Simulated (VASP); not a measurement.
Input of a VASP 6.6.1 run:

INCAR

```
  PREC = Accurate
  ENCUT = 520
  EDIFF = 1E-7
  ISMEAR = -1
  SIGMA = 0.05
  LREAL = F
  LASPH = T
  NELM = 60
  ALGO = Normal
  ISIF = 2
  LWAVE = F
  LCHARG = F
  GGA = PE
  NBANDS = 17
```

KPOINTS

```
regular mesh
0
Gamma
  11 11 11
```

File POSCAR:

```
PdPt
1.0
    1.3834012978      0.7987071117      4.5603668681
   -1.3834012978      0.7987071117      4.5603668681
    0.0000000000     -1.5974142234      4.5603668681
Pt Pd
1 1
Direct
    0.5000000000      0.5000000000      0.5000000000
    0.0000000000      0.0000000000      0.0000000000
```

Potentials or basis: VASP PAW PBE potentials, release 64 (Pt, Pd).

Command:

```sh
$ cat potpaw_PBE.64/Pt/POTCAR potpaw_PBE.64/Pd/POTCAR > POTCAR
$ mpirun -np 1 vasp_std > vasp.out
```

Problem. Predict the pressure.

Solution. 3.9 GPa.

Problem. Estimate the band gap on the k mesh.

Solution. None (metal or under the smearing width).

Stress tensor (GPa, compression positive):
```
4.45 0.00 0.00
0.00 4.45 0.00
0.00 0.00 2.90
```

Spin-orbit coupling is left out, which matters for the levels of Pt.

Cost: the PBE single point behind this (2 atoms in its input) took 50 s of wall time on one MPI rank of Intel Xeon 6975P-C (Granite Rapids). The host was shared with other jobs.
